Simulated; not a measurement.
Cl: the effect of functional

The system is Cl.

```
Cl
1.0
     3.14500   -2.25000    0.00000
     3.14500    2.25000    0.00000
     0.00000    0.00000    8.21000
Cl
4
Direct
  0.37000 0.63000 0.40000
  0.13000 0.87000 0.90000
  0.63000 0.37000 0.60000
  0.87000 0.13000 0.10000
```

Alike in all runs:

```yaml
Program: an electronic-structure code
Task: band structure
Potentials_or_basis: all-electron LAPW, scalar-relativistic
Basis_error_allowed: 0.002 eV/atom
k_mesh: 7 × 7 × 4
Occupations: fermi-dirac, width 0.05 eV
Spin: no spin polarisation
```

```csv
functional,cutoff,gap on the mesh (eV),pressure (GPa),largest force (eV/Å)
PBEsol,282 eV (chosen from the basis error),2.44,-0.9,0.17
LDA,283 eV (chosen from the basis error),2.34,-2.4,0.19
r2SCAN,282 eV (chosen from the basis error),2.88,-0.7,0.20
PBE,282 eV (chosen from the basis error),?,?,?
```

Question: What does the run with functional PBE give?

Answer: gap on the mesh 2.50 eV; pressure 0.7 GPa; largest force 0.10 eV/Å.

Wall times with 4 atoms in the input: LDA band structure, 35 s; PBEsol band structure, 46 s; PBE band structure, 46 s; r2SCAN band structure, 47 s. They ran on 2 threads of AMD EPYC 7R43 (Zen 3). The times give a sense of scale, and aren't a controlled comparison. The hosts were shared, and the program was a development build.
